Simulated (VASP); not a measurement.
# CuCl (R3m) in VASP: relaxation of cell and atoms with PBE

Aim: the relaxation of cell and atoms of CuCl with PBE.

Program: VASP 6.6.1. These are calculated values, not measurements. Logs are shortened: lines on timing, memory, paths and dates and some standing lists are left out, and cuts for length are marked.

## Step 1: The structure

It takes space group R3m (No. 160, trigonal). Conventional cell: a = 3.811 Å, b = 3.811 Å, c = 9.163 Å, α = 90.00°, β = 90.00°, γ = 120.00°. Cu (site symmetry 3m) has 4 Cl at 2.31 to 2.34 Å as nearest neighbours. Cl (site symmetry 3m) has 4 Cu at 2.31 to 2.34 Å as nearest neighbours.

The cell is a database's computed one.

## Step 2: Relaxation of cell and atoms, PBE

INCAR reads:

```
PREC     = Accurate       # precision mode
ENCUT    = 600            # plane-wave cutoff, eV
EDIFF    = 1E-6           # SCF threshold, eV
ISMEAR   = 0              # smearing method
SIGMA    = 0.02           # smearing width, eV
LREAL    = F              # projectors in reciprocal space
LASPH    = T              # aspherical terms in the spheres
NELM     = 100            # most SCF steps
ALGO     = Fast           # electronic algorithm
ISIF     = 3              # what is computed and relaxed
LWAVE    = F              # write WAVECAR
LCHARG   = F              # write CHGCAR
GGA      = PE             # functional
IBRION   = 2              # ionic algorithm
NSW      = 100            # ionic steps
EDIFFG   = -0.005         # ionic threshold
```

KPOINTS reads:

```
regular mesh
0
Gamma
  12 12 12
```

POSCAR reads:

```
CuCl
1.0
    1.9052976451      1.1000241083      3.0543332198
   -1.9052976451      1.1000241083      3.0543332198
    0.0000000000     -2.2000482165      3.0543332198
Cu Cl
1 1
Direct
    0.0113060300      0.0113060300      0.0113060300
    0.7556926400      0.7556926400      0.7556926400
```

Potentials or basis: VASP PAW PBE potentials, release 64 (Cu, Cl).

Launch:

```bash
cat potpaw_PBE.64/Cu/POTCAR potpaw_PBE.64/Cl/POTCAR > POTCAR
mpirun -np 1 vasp_std > vasp.out
```

OUTCAR:

```text
PREC = Accurate
   ENCUT = 600
   EDIFF = 1E-6
   ISMEAR = 0
   LREAL = F
   LASPH = T
   NELM = 100
   ISIF = 3
   GGA = PE
   IBRION = 2
   NSW = 100
   EDIFFG = -0.005

 ion  position               nearest neighbor table
   1  0.011  0.011  0.011-   2 2.31   2 2.31   2 2.31   2 2.34
   2  0.756  0.756  0.756-   1 2.31   1 2.31   1 2.31   1 2.34

  LATTYP: Found a trigonal (rhomboedric) cell.
 ALAT       =     3.7641949435
 COS(alpha) =     0.4875972604

  Lattice vectors:

 A1 = (   1.9052976451,   1.1000241083,   3.0543332198)
 A2 = (  -1.9052976451,   1.1000241083,   3.0543332198)
 A3 = (   0.0000000000,  -2.2000482165,   3.0543332198)

Analysis of symmetry for initial positions (statically):
=====================================================================
 Subroutine PRICEL returns:
 Original cell was already a primitive cell.

 Routine SETGRP: Setting up the symmetry group for a
 trigonal (rhombohedral) supercell.

 Subroutine GETGRP returns: Found  6 space group operations
 (whereof  6 operations were pure point group operations)
 out of a pool of 12 trial point group operations.

The static configuration has the point symmetry C_3v.

Analysis of symmetry for dynamics (positions and initial velocities):
=====================================================================
 Subroutine PRICEL returns:
 Original cell was already a primitive cell.

 Routine SETGRP: Setting up the symmetry group for a
 trigonal (rhombohedral) supercell.

 Subroutine GETGRP returns: Found  6 space group operations
 (whereof  6 operations were pure point group operations)
 out of a pool of 12 trial point group operations.

The dynamic configuration has the point symmetry C_3v.

 Subroutine INISYM returns: Found  6 space group operations
 (whereof  6 operations are pure point group operations),
 and found     1 'primitive' translations

----------------------------------------------------------------------------------------

                                     Primitive cell

  volume of cell :      38.4090

  direct lattice vectors                    reciprocal lattice vectors
     1.905297645  1.100024108  3.054333220     0.262426189  0.151511831  0.109134567
    -1.905297645  1.100024108  3.054333220    -0.262426189  0.151511831  0.109134567
     0.000000000 -2.200048216  3.054333220     0.000000000 -0.303023662  0.109134567

  length of vectors
     3.764194944  3.764194944  3.764194943     0.322077154  0.322077154  0.322077154

  position of ions in fractional coordinates (direct lattice)
     0.011306030  0.011306030  0.011306030
     0.755692640  0.755692640  0.755692640

  ion indices of the primitive-cell ions
   primitive index   ion index
                 1           1
                 2           2

----------------------------------------------------------------------------------------

 KPOINTS: regular mesh

Automatic generation of k-mesh.
 Grid dimensions read from file:
 generate k-points for:   12   12   12

 Generating k-lattice:

  Cartesian coordinates                     Fractional coordinates (reciprocal lattice)
     0.021868849  0.012625986  0.009094547     0.083333333  0.000000000 -0.000000000
    -0.021868849  0.012625986  0.009094547     0.000000000  0.083333333 -0.000000000
     0.000000000 -0.025251972  0.009094547    -0.000000000 -0.000000000  0.083333333

  Length of vectors
     0.026839763  0.026839763  0.026839763

  Shift w.r.t. Gamma in fractional coordinates (k-lattice)
     0.000000000  0.000000000  0.000000000

 Subroutine IBZKPT returns following result:
 ===========================================

 Found    189 irreducible k-points:

 Following reciprocal coordinates:
            Coordinates               Weight
  0.000000  0.000000  0.000000      1.000000
  0.083333  0.000000 -0.000000      6.000000
  0.166667  0.000000 -0.000000      6.000000
  0.250000 -0.000000 -0.000000      6.000000
  0.333333 -0.000000 -0.000000      6.000000
  0.416667 -0.000000 -0.000000      6.000000
[... 16 lines left out ...]
  0.500000  0.166667 -0.000000     12.000000
 -0.416667  0.166667  0.000000     12.000000
 [... further k-points ...]
   k-points           NKPTS =    189   k-points in BZ     NKDIM =    189   number of bands    NBANDS=     13
   number of dos      NEDOS =    301   number of ions     NIONS =      2
   total plane-waves  NPLWV =  27000
   dimension x,y,z NGX =    30 NGY =   30 NGZ =   30
   dimension x,y,z NGXF=    60 NGYF=   60 NGZF=   60
   ions per type =               1   1
   NGX,Y,Z   is equivalent  to a cutoff of  13.25, 13.25, 13.25 a.u.
   NGXF,Y,Z  is equivalent  to a cutoff of  26.50, 26.50, 26.50 a.u.
 SYSTEM =  unknown system
   PREC   = accura    normal or accurate (medium, high low for compatibility)
   ISTART =      0    job   : 0-new  1-cont  2-samecut
   ICHARG =      2    charge: 1-file 2-atom 10-const
   ISPIN  =      1    spin polarized calculation?
   LNONCOLLINEAR =      F non collinear calculations
   LSORBIT =      F    spin-orbit coupling
   LASPH  =      T    aspherical Exc in radial PAW
   ENCUT  =  600.0 eV  44.10 Ry    6.64 a.u.   7.52  7.52  7.52*2*pi/ulx,y,z
   NELM   =    100;   NELMIN=  2; NELMDL= -5     # of ELM steps
   EDIFF  = 0.1E-05   stopping-criterion for ELM
   LREAL  =      F    real-space projection
   EDIFFG = -.5E-02   stopping-criterion for IOM
   NSW    =    100    number of steps for IOM
   IBRION =      2    ionic relax: 0-MD 1-quasi-New 2-CG
   NFREE  =      1    steps in history (QN), initial steepest desc. (CG)
   ISIF   =      3    stress and relaxation
   ISYM   =      2    0-nonsym 1-usesym 2-fastsym
   POTIM  = 0.5000    time-step for ionic-motion
   TEBEG  =    0.0;   TEEND  =   0.0 temperature during run
   PSTRESS=    0.0 pullay stress
   NELECT =      18.0000    total number of electrons
   NUPDOWN=      -1.0000    fix difference up-down
   EMIN   =  10.00;   EMAX   =-10.00  energy-range for DOS
   EFERMI =   0.00;   METHOD = LEGACY
   ISMEAR =     0;   SIGMA  =   0.02  broadening in eV -4-tet -1-fermi 0-gaus
   EFERMI_NEDOS =   21; number of points for ismear=-14 and -15
   IALGO  =     68    algorithm
   IMIX   =      4    mixing-type and parameters
     AMIX     =   0.40;   BMIX     =  1.00
     AMIX_MAG =   1.60;   BMIX_MAG =  1.00
  volume/ion in A,a.u.               =      19.20       129.60
  Fermi-wavevector in a.u.,A,eV,Ry     =   1.271612  2.402999 22.000596  1.616998
  Thomas-Fermi vector in A             =   2.404536
   LORBIT       =      0    0 simple, 1 ext, 2 COOP (PROOUT), +10 PAW based schemes
   GGA     = PE    functional components
   LHFCALC =     F    Hartree Fock is set to
   AEXX    =    0.0000 exact exchange contribution
   IVDW    =     0    specifies the selected vdW correction
   LEPSILON=     F    determine dielectric tensor
   LRPA    =     F    only Hartree local field effects (RPA)
 conjugate gradient relaxation of ions
 non-spin polarized calculation
 RMM-DIIS sequential band-by-band and
 Gauss-broadening in eV      SIGMA  =   0.02
  energy-cutoff  :      600.00
  volume of cell :       38.41
 maximum number of plane-waves:      1305
   NGX = 15   NGY = 15   NGZ = 15

--------------------------------------- Ionic step        1  -------------------------------------------

 number of electron      17.9999994 magnetization

 Free energy of the ion-electron system (eV)
  ---------------------------------------------------
  ext. energy  EPLUGINS =         0.00000000
  ---------------------------------------------------
  free energy    TOTEN  =        -6.33160233 eV

  energy without entropy =       -6.33160233  energy(sigma->0) =       -6.33160233

------------------------ aborting loop because EDIFF is reached ----------------------------------------

  FORCE on cell =-STRESS in cart. coord.  units (eV):
  Direction    XX          YY          ZZ          XY          YZ          ZX
  --------------------------------------------------------------------------------------
  -------------------------------------------------------------------------------------
  Total        0.4837436      0.4837436      0.5366453      0.0000000      0.0000000      0.0000000
  in kB       20.1786981     20.1786981     22.3854197      0.0000000      0.0000000      0.0000000
  external PRESSURE =      20.9142720 kB  Pullay stress =       0.0000000 kB
[... 89 lines left out ...]
  FREE ENERGIE OF THE ION-ELECTRON SYSTEM (eV)
  ---------------------------------------------------
  free  energy   TOTEN  =        -6.3420598297 eV

  energy  without entropy=       -6.3420598297  energy(sigma->0) =       -6.34205983

[... ionic steps 4 to 53 ...]

--------------------------------------- Ionic step       54  -------------------------------------------

 number of electron      17.9999995 magnetization

------------------------ aborting loop because EDIFF is reached ----------------------------------------

  FORCE on cell =-STRESS in cart. coord.  units (eV):
  Direction    XX          YY          ZZ          XY          YZ          ZX
  --------------------------------------------------------------------------------------
  -------------------------------------------------------------------------------------
  Total        0.0131668      0.0131668      0.0177014      0.0000000      0.0000000     -0.0000000
  in kB        0.5265539      0.5265539      0.7078958      0.0000000      0.0000000     -0.0000000
  external PRESSURE =       0.5870012 kB  Pullay stress =       0.0000000 kB
[... 57 lines left out ...]
  energy  without entropy=       -6.3429733559  energy(sigma->0) =       -6.34297336

--------------------------------------- Ionic step       56  -------------------------------------------

 number of electron      17.9999995 magnetization

 Free energy of the ion-electron system (eV)
  ---------------------------------------------------
  ext. energy  EPLUGINS =         0.00000000
  ---------------------------------------------------
  free energy    TOTEN  =        -6.34297355 eV

  energy without entropy =       -6.34297355  energy(sigma->0) =       -6.34297355

 E-fermi :   3.9358     XC(G=0):  -9.3584

 val. band max:        3.7834752267   @ k =   0.0000   0.0000   0.0000
 cond. band min:       4.3074928143   @ k =   0.0000   0.0000   0.0000
 fundamental gap:      0.5240175876
 Fermi energy:         3.9357963909

 k-point     1 :       0.0000    0.0000    0.0000
  band No.  band energies     occupation
      1     -13.1965      2.00000
      2      -1.1091      2.00000
      3      -1.1091      2.00000
      4      -1.1000      2.00000
      5       2.3379      2.00000
      6       2.3379      2.00000
      7       3.7799      2.00000
      8       3.7835      2.00000
      9       3.7835      2.00000
     10       4.3075      0.00000
     11      10.5291      0.00000
     12      10.5291      0.00000
     13      10.5436      0.00000
[... 353 lines left out ...]
 k-point    24 :      -0.4167    0.1667    0.0000
  band No.  band energies     occupation
      1     -12.7216      2.00000
      2      -2.6015      2.00000
      3      -1.4372      2.00000
      4      -1.1047      2.00000
      5       2.2928      2.00000
      6       2.3709      2.00000
      7       2.5144      2.00000
      8       2.9910      2.00000
      9       3.1850      2.00000
     10       7.4773      0.00000
     11       9.6875      0.00000
     12      10.9921      0.00000
     13      11.5023      0.00000

 [... further k-points ...]
[... 5 lines left out ...]
  --------------------------------------------------------------------------------------
  -------------------------------------------------------------------------------------
  Total       -0.0069639     -0.0069639     -0.0028407     -0.0000000     -0.0000000      0.0000000
  in kB       -0.2784932     -0.2784932     -0.1136022     -0.0000000     -0.0000000      0.0000000
  external PRESSURE =      -0.2235296 kB  Pullay stress =       0.0000000 kB
[... 17 lines left out ...]
  FREE ENERGIE OF THE ION-ELECTRON SYSTEM (eV)
  ---------------------------------------------------
  free  energy   TOTEN  =        -6.3429735474 eV

  energy  without entropy=       -6.3429735474  energy(sigma->0) =       -6.34297355

 reached required accuracy - stopping structural energy minimisation
```

Run time: 36 min. Hardware: 1 thread of Intel Xeon Platinum 8488C (Sapphire Rapids), shared host; peak memory 0.29 GiB.

Results:

- Free energy: -6.3430 eV
- Relaxed volume: 20.03 Å³/atom
- Relaxed cell: a = 3.839 Å, b = 3.839 Å, c = 3.839 Å, α = 60.05°, β = 60.05°, γ = 60.05°
- Space group after relaxing (to 0.05 Å): F-43m (No. 216)
- Energy gained by relaxing: 5.7 meV/atom
- Ionic steps: 56
- Pressure after relaxing: 0.0 GPa
- Band gap on the k mesh: 0.52 eV, direct

Step by step:
```
step  energy change (eV)  largest force (eV/Å)  pressure (GPa)  volume (Å³)
   1              0.0000                0.0202            2.09        38.41
   3             -0.0105                0.0174            0.15        39.88
   5             -0.0105                0.0170            0.37        40.04
   7             -0.0106                0.0185            0.01        40.11
   9             -0.0106                0.0242           -0.24        40.18
  11             -0.0108                0.0231           -0.33        40.11
  13             -0.0109                0.0262           -0.08        40.00
  15             -0.0109                0.0286            0.19        39.93
  17             -0.0109                0.0292            0.37        39.98
  19             -0.0109                0.0245           -0.03        39.99
  21             -0.0110                0.0171            0.10        39.95
  23             -0.0110                0.0113            0.07        39.93
  25             -0.0111                0.0066           -0.02        40.01
  27             -0.0112                0.0030           -0.07        40.08
  29             -0.0112                0.0001            0.06        40.12
  31             -0.0113                0.0049            0.02        39.99
  33             -0.0113                0.0069            0.11        39.93
  35             -0.0113                0.0065            0.14        39.94
  37             -0.0113                0.0056            0.02        39.95
  39             -0.0113                0.0053            0.18        39.96
  41             -0.0113                0.0085            0.13        39.99
  43             -0.0114                0.0035            0.11        40.03
  45             -0.0113                0.0045           -0.12        40.10
  47             -0.0114                0.0020           -0.22        40.07
  49             -0.0114                0.0023            0.10        40.06
  51             -0.0114                0.0013           -0.12        40.10
  53             -0.0114                0.0019           -0.04        40.06
  55             -0.0114                0.0010           -0.12        40.06
  56             -0.0114                0.0013           -0.02        40.06
```

Final structure:
```
Cu Cl
1.0
     1.92106    1.10912    3.13386
    -1.92106    1.10912    3.13386
     0.00000   -2.21824    3.13386
Cu Cl
1 1
Direct
  0.00866 0.00866 0.00866
  0.75834 0.75834 0.75834
```

Levels at points of the mesh, in eV from the valence-band top:
```
           k point  band 5  band 6  band 7  band 8  band 9  band 10  band 11  band 12  band 13
(0.00, 0.00, 0.00)   -1.45   -1.45    0.00    0.00    0.00     0.52     6.75     6.75     6.76
(0.50, 0.00, 0.00)   -1.38   -1.38   -1.32   -0.55   -0.55     2.88     6.75     7.17     7.18
(0.50, 0.50, 0.00)   -1.57   -1.34   -1.26   -1.07   -1.07     3.46     4.46     8.71    10.92
(0.50, 0.50, 0.50)   -1.38   -1.38   -1.32   -0.54   -0.54     2.88     6.75     7.17     7.17
```
